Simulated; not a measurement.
Task: a single point of NaInTe2, space group I4/mcm, with the DFT code, driven from Python. Give the script and its output. Level of theory: PBE, PAW, cutoff 470 eV, 3×3×3 k-points, fixed occupations.

```yaml
crystal:
  lattice:
    - [-4.16500, 4.16500, 3.63500]
    - [4.16500, -4.16500, 3.63500]
    - [4.16500, 4.16500, -3.63500]
  atoms:
    - { symbol: Na, position: [0.25000, 0.25000, 0.00000] }
    - { symbol: Na, position: [0.75000, 0.75000, 0.00000] }
    - { symbol: In, position: [0.75000, 0.25000, 0.50000] }
    - { symbol: In, position: [0.25000, 0.75000, 0.50000] }
    - { symbol: Te, position: [0.68000, 0.18000, 0.86000] }
    - { symbol: Te, position: [0.18000, 0.32000, 0.50000] }
    - { symbol: Te, position: [0.32000, 0.82000, 0.14000] }
    - { symbol: Te, position: [0.82000, 0.68000, 0.50000] }
```

`scf.py`:
```python
import dft
import numpy as np

system = (
    dft.Lattice.of((-4.165, 4.165, 3.635), (4.165, -4.165, 3.635), (4.165, 4.165, -3.635))
    .atom("Na", (0.25, 0.25, 0.0))
    .atom("Na", (0.75, 0.75, 0.0))
    .atom("In", (0.75, 0.25, 0.5))
    .atom("In", (0.25, 0.75, 0.5))
    .atom("Te", (0.68, 0.18, 0.86))
    .atom("Te", (0.18, 0.32, 0.5))
    .atom("Te", (0.32, 0.82, 0.14))
    .atom("Te", (0.82, 0.68, 0.5))
)

base = system.calculation()
base = base.functional("pbe")
base = base.basis(470)
base = base.kpoints(3, 3, 3)
base = base.occupations("fixed").density()
base = base.forces()
outcome = base.run(threads=1, backend="cpu")
data = outcome.report

energy = data["free_energy_ev"]
print("NaInTe2: {:.6f} eV = {:.6f} Ry = {:.6f} Ha".format(energy, energy / 13.605693, energy / 27.211386))
print("Fermi level {:.4f} eV, {} k-points, {} symmetry operations".format(data["fermi_energy_ev"], data["n_kpoints"], data["n_symmetry_ops"]))

rho = outcome.density()
total = sum(ch.density_e_per_ang3 for ch in rho.channels[:2]) if len(rho.channels) < 3 else rho.channels[0].density_e_per_ang3
print("grid", rho.dims, "electrons", round(float(total.mean() * rho.cell_volume_ang3), 4))
print(f"density range {total.min():.4f} to {total.max():.4f} e/A^3")
print(np.array2string(total[:: max(rho.dims[0] // 8, 1), :: max(rho.dims[1] // 8, 1), 0], precision=3, suppress_small=True))

if outcome.unlabelled_reasons:
    print("not a label:", outcome.unlabelled_reasons)
else:
    print(outcome.training_frame().splitlines()[0], "atoms in the frame")

print(base.to_yaml())

print("forces (eV/A)")
for site, force in zip(outcome.lattice.sites, data["forces_ev_ang"]):
    print(f"  {site.symbol:2s} {force[0]:9.4f} {force[1]:9.4f} {force[2]:9.4f}")
```

```console
$ python scf.py
NaInTe2: -42092.878149 eV = -3093.769509 Ry = -1546.884754 Ha
Fermi level 6.5281 eV, 6 k-points, 16 symmetry operations
grid (50, 50, 50) electrons 108.0
density range 0.0151 to 20.2427 e/A^3
[[ 0.015  0.025  0.054  0.073  0.059  0.069  0.065  0.032  0.017]
 [ 0.025  0.128  0.21   0.026  0.057  0.231  0.376  0.149  0.035]
 [ 0.054  0.21  20.243  0.347  0.045  0.266  0.969  0.525  0.095]
 [ 0.073  0.026  0.347  0.334  0.026  0.089  0.357  0.432  0.125]
 [ 0.059  0.057  0.045  0.026  0.017  0.025  0.062  0.098  0.068]
 [ 0.069  0.231  0.266  0.089  0.025  0.051  0.116  0.027  0.047]
 [ 0.065  0.376  0.969  0.357  0.062  0.116 16.539  0.546  0.038]
 [ 0.032  0.149  0.525  0.432  0.098  0.027  0.546  1.257  0.028]
 [ 0.017  0.035  0.095  0.125  0.068  0.047  0.038  0.028  0.016]]
8 atoms in the frame
crystal:
  lattice:
    - [-4.165, 4.165, 3.635]
    - [4.165, -4.165, 3.635]
    - [4.165, 4.165, -3.635]
  atoms:
    - { symbol: Na, position: [0.25, 0.25, 0.0] }
    - { symbol: Na, position: [0.75, 0.75, 0.0] }
    - { symbol: In, position: [0.75, 0.25, 0.5] }
    - { symbol: In, position: [0.25, 0.75, 0.5] }
    - { symbol: Te, position: [0.68, 0.18, 0.86] }
    - { symbol: Te, position: [0.18, 0.32, 0.5] }
    - { symbol: Te, position: [0.32, 0.82, 0.14] }
    - { symbol: Te, position: [0.82, 0.68, 0.5] }
basis:
  ecutwfc: 470.0
kpoints:
  mp_grid:
    grid: [3, 3, 3]
hamiltonian:
  xc: pbe
scf:
  occupations:
    method: fixed
output:
  write_density: true
  forces: true

forces (eV/A)
  Na    0.0000   -0.0000    0.0000
  Na   -0.0000    0.0000    0.0000
  In   -0.0000   -0.0000    0.0000
  In    0.0000    0.0000    0.0000
  Te    0.4099    0.4099    0.0000
  Te   -0.4099    0.4099    0.0000
  Te   -0.4099   -0.4099    0.0000
  Te    0.4099   -0.4099    0.0000
```

Caveats:
- Total energies depend on the potentials; only differences at equal settings carry meaning. A total without «per atom» is that of the cell as typed.
- With fixed filling the reported Fermi level is the top filled level among the k-points of the SCF.
- Only differences from the Fermi energy are physical; the zero of the scale is a convention.
- The fields are valence quantities on the plane-wave grid; their values near the nuclei depend on the potentials.
- The starting cell is as deposited in a crystallographic database; the results hold for this polymorph, which needn't be the stable one.
- Cost: of the order of 5 core-seconds.

(Lines on the test bed's own set-up are left out of the output.)
